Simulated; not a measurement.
AlAs under changes of volume

One of the cells (22.675 Å³/atom); the others are scaled copies at fixed shape and fractional positions:

```
CELL_PARAMETERS angstrom
0.00000 2.83040 2.83040
2.83040 0.00000 2.83040
2.83040 2.83040 0.00000
ATOMIC_POSITIONS crystal
As 0.75000 0.75000 0.75000
Al 0.00000 0.00000 0.00000
```

```yaml
Program: an electronic-structure code
Functional: CAM-B3LYP
Potentials_or_basis: built-in PAW
Cutoff: "420 eV (not typed: the program's choice for these potentials)"
k_mesh: 4 × 4 × 4
Occupations: fermi-dirac, width 0.05 eV
Spin: no spin polarisation
```

```csv
volume (Å³/atom),energy over the lowest point (meV/atom),pressure (GPa),gap on the mesh (eV)
21.314,?,?,?
21.768,14.50,4.4,4.84
22.221,4.67,2.5,4.87
22.675,0.00,0.8,4.89
23.128,0.01,-0.8,4.91
23.582,4.19,-2.2,4.93
24.035,12.18,-3.4,4.95
```

Q: What does the run at 21.314 Å³/atom give?

A: Energy over the lowest point 29.98 meV/atom; pressure 6.5 GPa; gap on the mesh 4.81 eV.

Worked out: A Birch-Murnaghan fit of order 3 (a polynomial in V^(-2/3)) to the other rows has its minimum at 22.90 Å³/atom with B0 = V·E''(V) = 79 GPa and B' = 4.2. It gives 30.10 meV/atom at 21.314 Å³/atom, against the run's 29.98, and -dE/dV = 6.6 GPa, against 6.5. A straight line through the other rows of the gap, of slope 1.08 eV per unit of ln V, extrapolates to 4.82 eV, against the run's 4.81.

Energies are extrapolated to zero smearing.

Caveats: all runs use coarse meshes; the PAW data sets come from PBE, with cores solved anew for the run's functional, which leaves a small shift of forces and pressure; the thresholds are loose for stress.

A mesh can miss the band edges. Spin-orbit coupling on As is left out.

Cost: 7 timed runs behind this (CAM-B3LYP single point; inputs of 2 atoms) needed 9.2 to 10 s of wall time each (median 10 s), on 2 threads of Arm Neoverse V1. Launch command: `dft run input.yaml --threads 2 --pin off --max-ram 5632MiB --backend cpu --events-out ev --progress --plain --runs-dir out`. The hosts were shared with other jobs. The program was a development build.
